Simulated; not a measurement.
# Quadrupolar parameters in Cs2MgFeC6N6

The cell is a computed structure from the Materials Project (it need not be an observed phase).

Space group Fm-3m (No. 225); a = 10.4749 Å.

| site | Wyckoff | site symmetry | x | y | z |
| --- | --- | --- | --- | --- | --- |
| Cs | 8c | -43m | 0.2500 | 0.2500 | 0.2500 |
| Mg | 4b | m-3m | 0.5000 | 0.5000 | 0.5000 |
| Fe | 4a | m-3m | 0.0000 | 0.0000 | 0.0000 |
| C | 24e | 4m.m | 0.5000 | 0.8203 | 0.5000 |
| N | 24e | 4m.m | 0.5000 | 0.5000 | 0.7076 |

One atom of each set is listed; the run and its k-mesh use a cell of 16 atoms with edges of 7.41, 7.41, 7.41 Å.

Level of theory: DFT, r2SCAN, plane waves and PAW, scalar-relativistic, collinear spin, 500 eV cutoff, Γ-centred 6×6×6 k-points, Fermi–Dirac smearing 0.05 eV. Start moments as typed (μB): 3 on each Fe, none on the rest.

C_Q = eQV_zz/h, which is 24.18 MHz for Q = 1 b and V_zz = 10²¹ V/m²; η = (V_xx − V_yy)/V_zz.

¹³³Cs: I = 7/2, Q = -3.430 mb; ²⁵Mg: I = 5/2, Q = 199.4 mb; 14N: I = 1, Q = 20.44 mb. Nuclear quadrupole moments: year-2017 set (Pyykkö).

Question: Which values are expected at the nuclei?

Answer: 

```
site  atoms                                                     first shell  V_zz (10²¹ V/m²)     η  C_Q (MHz)
  Cs      2                                  12 N at 3.73 Å, 12 C at 3.78 Å              0.00     –          0
  Mg      1                                                   6 N at 2.17 Å              0.00     –          0
  Fe      1                                                   6 C at 1.88 Å              0.00     –          –
   C      6                       1 N at 1.18 Å, 1 Fe at 1.88 Å, angle 180°             -6.20  0.00          –
   N      6  1 C at 1.18 Å, 1 Mg at 2.17 Å, angle 180°; also 1 Fe at 3.06 Å             -5.82  0.00      -2.88
```

An axis of threefold or higher order runs through C and N, so V_zz lies along it and η is zero. Cs, Mg and Fe sit on a cubic site, where every gradient vanishes.

Fe, C have no stable isotope with a ground-state quadrupole moment in the table, so no C_Q is given.

The largest force is 1.3 eV/Å, so the atoms aren't at the calculated equilibrium and relaxing them would move these values. The program didn't check the stability of this electronic state in full, so a lower one may lie near. The start moments die out, and the run ends without spin.

Time and hardware: the run behind this (16 atoms in its input) needed 3.4 min of wall time on one thread of Arm Neoverse V2. The command was `dft run input.yaml --threads 1 --pin off --max-ram 2560MiB --backend cpu --events-out ev --progress --plain --runs-dir out`. The host was shared with other jobs. The program was a development build.
